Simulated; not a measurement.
# Hf (hcp): from the first guess to the electronic structure, part 2 of 2

Task: find the zero-pressure cell of Hf (hcp) and describe its electrons.

DFT r²SCAN, scalar-relativistic, plane waves, PAW (the target; the first runs use scalar-relativistic PBE).

**7. Bands and density of states at the final cell**

Contents of input.yaml:

```yaml
crystal:
  lattice:
    - [3.1984882079, 0.0, 0.0]
    - [-1.599244104, 2.7699720418, 0.0]
    - [0.0, 0.0, 5.0464398018]
  atoms:
    - { symbol: Hf, position: [0.3333333333, 0.6666666667, 0.75] }
    - { symbol: Hf, position: [0.6666666667, 0.3333333333, 0.25] }
basis:
  ecutwfc: 500
  ecutrho_ratio: 4
kpoints:
  mp_grid: { grid: [16, 16, 8] }
  band_path:
    path:
      - [[0.0, 0.0, 0.0], [0.5, 0.0, 0.0], [0.33333333, 0.33333333, 0.0], [0.0, 0.0, 0.0], [0.0, 0.0, 0.5], [0.5, 0.0, 0.5], [0.33333333, 0.33333333, 0.5], [0.0, 0.0, 0.5]]
      - [[0.5, 0.0, 0.5], [0.5, 0.0, 0.0]]
      - [[0.33333333, 0.33333333, 0.5], [0.33333333, 0.33333333, 0.0]]
    npoints: 14
hamiltonian:
  xc: r2scan
scf:
  occupations: { method: gaussian, width: 0.05 }
  n_extra_bands: 15
output:
  forces: true
  stress: true
  eigenvalues: true
  populations: true
  dos: { projected: true, de: 0.02, nscf_kmesh: { grid: [24, 24, 12] } }
  bader: false
```

Output:

```text
Warning: RAYON_NUM_THREADS=8 ignored (pool sized by the plan → 8); use --threads N
scf.n_extra_bands = 15 over 26 filled bands (N_el = 52.0): the run solves 41 bands
Engine: dft, x86_64-unknown-linux-gnu
Pseudopotentials: kind: paw
Pseudopotential: Hf, paw, valence charge 26, recommended cutoff 500 eV (meta_gga), Hf.paw
Functional definition: r2SCAN
  parameter k0 = 0.174
  parameter k1 = 0.065
  parameter a1 = 4.9479
  exchange = r2scan_x(k0 = k0, k1 = k1, a1 = a1)
  correlation = r2scan_c
Crystal: 2 atoms, lattice volume = 44.710 Å³
Basis set: ecut = 500 eV, 1117 PW (Γ), exchange–correlation on 96×96×160 points (64 copies of the dense FFT grid, shifted against one another)
Bands: 41, of which v1, the nominal top of the filled ones, is band 26 counted from 1 (25 counted from 0)
Symmetry: 24 space group operations
Space group: P63/mmc (ITA 194), of the structure as read, at distance tolerance 3.5e-5 Å
k-points: 150 of 2048
Non-local potential: Hf, projectors of the file, l = 0: 3, l = 1: 2, l = 2: 2, l = 3: 3
PAW form: soft (Blöchl's): semilocal exchange-correlation on the pseudo side does not see the compensation charge
PAW frozen core: Hf, regenerated for the run's functional (the file was generated under x = pbe(κ = 0.804, μ = 0.2195149727645171), c = pbe(β = 0.06672455060314922))
PAW one-centre angular grid: Hf, 974 points (default); XC on 160 Gauss nodes
Initial density: superposition of atomic densities (neutral atoms: chi_scale 0, normalization atom), corrected by the library's trained network
Initial wavefunctions: pseudopotential atomic-orbital guess
Functional: x = r2scan, c = r2scan; τ floored in thin density (d = 2e-4 eV/Å³)
SCF iter   1: F=—  HF=-31466.108086 eV  |F-HF|=—  |Δ(HF+E_count)|=         —  Δρ=9.02e-3  dr2=1.92e-2  dr2_τ=3.48e-2  ethr=1.77e-3  ⟨swp⟩=4.5  Hψ=21393  notcnv=0  defer=286
preconditioner: auto → Kerker (q_TF=auto, 2.798 Å⁻¹)  [metal: Δε(μ)=0.018 eV  Ē_g=24.148 eV  σ=0.050 eV  W_gap=0.20  n_scr=22 (ndim 8)  ℏωp=38.5 eV  f_vac=0.000  D(μ)=1.24/eV (n_scr^D=2)]
SCF iter   2: F=—  HF=-31466.123843 eV  |F-HF|=—  |Δ(HF+E_count)|=   1.58e-2  Δρ=4.24e-3  dr2=5.11e-3  dr2_τ=1.70e-3  ethr=3.69e-5  ⟨swp⟩=2.1  Hψ=12628  notcnv=0  defer=1066
SCF iter   3: F=—  HF=-31466.123997 eV  |F-HF|=—  |Δ(HF+E_count)|=   1.54e-4  Δρ=3.42e-3  dr2=3.27e-3  dr2_τ=2.97e-4  ethr=9.83e-6  ⟨swp⟩=2.2  Hψ=8081  notcnv=0  defer=1066
SCF iter   4: F=—  HF=-31466.125695 eV  |F-HF|=—  |Δ(HF+E_count)|=   1.70e-3  Δρ=3.75e-4  dr2=5.48e-5  dr2_τ=9.03e-6  ethr=6.29e-6  ⟨swp⟩=2.0  Hψ=9008  notcnv=0  defer=1066
SCF iter   5: F=—  HF=-31466.125687 eV  |F-HF|=—  |Δ(HF+E_count)|=   7.30e-6  Δρ=1.25e-4  dr2=7.92e-6  dr2_τ=4.90e-7  ethr=1.05e-7  ⟨swp⟩=2.0  Hψ=7963  notcnv=0  defer=1066
SCF iter   6: F=—  HF=-31466.125688 eV  |F-HF|=—  |Δ(HF+E_count)|=   9.44e-7  Δρ=2.83e-5  dr2=3.18e-7  dr2_τ=6.71e-8  ethr=1.52e-8  ⟨swp⟩=2.0  Hψ=8985  notcnv=0  defer=1066
SCF iter   7: F=-31466.125688 eV  HF=-31466.125688 eV  |F-HF|=9.00e-9  |Δ(HF+E_count)|=   8.71e-8  Δρ=8.97e-6  dr2=3.60e-8  dr2_τ=1.06e-9  ethr=1.92e-10  ⟨swp⟩=8.3  Hψ=31133  notcnv=0
SCF 1 converged in 7 iterations: F = -31466.125688 eV  dr2 = 3.60e-8
NSCF: frozen V_eff on 129 k-points
NSCF: frozen V_eff on 427 k-points
SCF converged after 7 iterations
Free energy (F): -31466.125688 eV
Harris-Foulkes:  -31466.125688 eV  (|F-HF|=9.00e-9)
Internal energy: -31466.124163 eV  (E = F + TS)
E sigma→0 (E₀):  -31466.124925 eV
Entropy (-TS):   -0.001526 eV (-0.763 meV/atom)
Fermi energy:    19.869888 eV
--- Per-component energies (eV) ---
  E_band       = 41.299023
  E_kinetic    = 848.769108
  E_local      = -10143.949402  (includes V_loc(G=0)·N_el)
  E_nonlocal   = -2497.470590
  E_hartree    = 4775.271409
  E_xc         = -566.719931
  E_vxc        = -586.543293  (∫ρ·V_xc dr)
  E_paw        = -13904.446385  (= ΣΔE_a)
  E_vpaw       = 2841.043061  (= ΣTr[D̂ρ^β])
  E_aug_tail   = -0.000002  (compensation charges beyond the density's cutoff)
  E_vtau       = 28.917391  (kinetic-family band-sum trace: ∫τ·v_τ [+ j·A + Jᵃ·Aᵃ] dr)
  E_ewald      = -9978.221414
  E_core_change = 0.643044  (= ΣΔE_core)
  E_smearing   = -0.001526  (= −TS)
  E_closure    = 0.000000  (closes the sum)
  Σ components = -31466.125688   (vs F -31466.125688, Δ=0.00e0)
--- Forces (eV/Å), atoms counted from 1 ---
  atom   1  Hf    -0.00000000     0.00000000     0.00000000
  atom   2  Hf     0.00000000    -0.00000000     0.00000000
  max |Σ_I F_I| component: 1.85e-17 eV/Å
--- Stress (GPa, compression-positive) ---
        0.008239      -0.000000       0.000000
       -0.000000       0.008239       0.000000
        0.000000       0.000000      -0.019487
  P = ⅓ Tr σ = -0.0010 GPa (-0.010 kbar)
--- Band table (eV; the first three rows and the last of 150) ---
  k-point 0: bands = ["-43.8450", "-43.7669", "-12.3523", "-11.5786", "-11.5786", "-11.4461", "-11.4461", "-11.4420", "7.7229", "7.7583", "7.7629", "7.7629", "7.7643", "7.7643", "7.7658", "7.7765", "7.7765", "7.7818", "7.8033", "7.8033", "7.8452", "7.8490", "12.1026", "16.0008", "20.3210", "21.1588", "21.1588", "21.4938", "22.0394", "22.0394", "22.7461", "22.7461", "25.5029", "25.5029", "29.3181", "31.3352", "33.4486", "34.9796", "38.2423", "38.2423", "38.4426"]
  k-point 1: bands = ["-43.8421", "-43.7699", "-12.3199", "-11.5736", "-11.5736", "-11.4792", "-11.4512", "-11.4512", "7.7233", "7.7536", "7.7536", "7.7603", "7.7619", "7.7716", "7.7716", "7.7758", "7.7758", "7.7830", "7.8065", "7.8065", "7.8454", "7.8489", "12.2531", "15.9169", "20.1354", "21.0764", "21.0764", "21.3533", "21.9126", "21.9126", "22.9892", "22.9892", "25.5699", "25.5699", "29.8273", "31.0145", "34.2077", "34.2830", "36.9548", "36.9548", "39.3778"]
  k-point 2: bands = ["-43.8336", "-43.7784", "-12.2267", "-11.5838", "-11.5593", "-11.5593", "-11.4656", "-11.4656", "7.7250", "7.7470", "7.7470", "7.7535", "7.7619", "7.7619", "7.7653", "7.7838", "7.7884", "7.7884", "7.8109", "7.8109", "7.8458", "7.8485", "12.6890", "15.6031", "19.8225", "20.9568", "20.9568", "20.9755", "21.6166", "21.6166", "23.5706", "23.5706", "25.6353", "25.6353", "30.7078", "31.1639", "33.1021", "35.6659", "36.0409", "36.0409", "39.1183"]
  k-point 149: bands = ["-43.7627", "-43.7627", "-12.1462", "-12.1462", "-11.9064", "-11.9064", "-11.5836", "-11.5836", "7.7587", "7.7587", "7.7619", "7.7619", "7.7732", "7.7732", "7.7797", "7.7797", "7.7813", "7.7813", "7.7858", "7.7858", "7.8249", "7.8249", "17.8608", "17.8608", "18.5108", "18.5108", "19.5168", "19.5168", "22.6006", "22.6006", "25.2552", "25.2552", "28.5870", "28.5870", "29.6748", "29.6748", "31.5609", "31.5609", "36.2983", "36.2983", "37.8698"]
--- Löwdin populations: 2 sites ---
  site symbol       q [e]
     0     Hf     25.9066
     1     Hf     25.9066
  spilling = 0.003594 (of n_electrons = 52.000000)
```

It took 11 s on 8 threads of an x86-64 CPU, shared host; peak memory 1 GiB.

In short: volume 22.355 Å³/atom, pressure 0.00 GPa, no gap.

Levels next to the Fermi level at the named points, in eV from the Fermi level:

```
point             filled           empty
    Γ        -7.77 -3.87  0.45 1.29 1.29
    M  -2.88 -2.35 -1.02  0.92 0.93 1.81
    K  -1.98 -1.98 -1.61  0.42 0.42 2.23
    A        -5.69 -5.69  0.14 0.14 1.18
    L  -3.55 -1.04 -1.04  1.09 1.09 2.85
    H  -1.60 -0.35 -0.35  2.76 2.76 5.31
```

Where fewer filled levels are listed, no further ones lie within 9 eV under the Fermi level in the band file.

Bands that cross the Fermi level on the path (counted from 0), with the number of crossings: 24: 6, 25: 4, 26: 3, 27: 3.

States per cell in windows of 1 eV (zero at the Fermi level), total and by projection:

```
from  to  total  Hf 5d  Hf 6s
  -7  -6   0.19   0.01   0.17
  -6  -5   0.32   0.04   0.26
  -5  -4   0.55   0.18   0.35
  -4  -3   1.24   0.81   0.39
  -3  -2   1.63   1.40   0.18
  -2  -1   2.03   1.85   0.09
  -1   0   1.91   1.70   0.08
   0   1   2.59   2.28   0.13
   1   2   2.81   2.52   0.11
   2   3   1.42   1.35   0.02
   3   4   1.19   1.14   0.02
   4   5   1.40   1.29   0.06
   5   6   2.41   2.13   0.15
```

The projection uses the shells of the potentials' files: it has no valence p orbitals on Hf, so such weight is missing from the shares.

**8. Summary of results**

The summary covers parts 1 to 2. Changes of volume or cell count from the first structure of part 1.

| quantity | value |
| --- | --- |
| space group | P6_3/mmc (No. 194) |
| conventional cell | a = 3.198 Å, b = 3.198 Å, c = 5.046 Å, α = 90.00°, β = 90.00°, γ = 120.00° |
| volume | 22.355 Å³/atom |
| pressure | 0.00 GPa |
| gap | none (metal) |
| states at the Fermi level | about 1.7 (mean within 0.5 eV; 1.2 at the level itself) per eV per cell |

**Reading.** From the first run shown, the volume went from 22.45 to 22.36 Å³/atom (-0.4 %) in 4 runs, where the pressure is zero within 0.01 GPa. There is no gap at this level of theory; the largest share of the states at the Fermi level is Hf 5d (94 % of the projected weight). A measured lattice constant a of Hf is 3.1975 Å (300 K; “Reinvestigation of high pressure polymorphism in Hafnium metal”, 2014, arxiv:1405.0345); the calculated 3.198 Å misses it by 0.0 %. The calculation is for 0 K without zero-point motion. Spin–orbit coupling is left out, though the cell holds Hf; in elements this heavy it can shift levels and gaps by tenths of an eV.
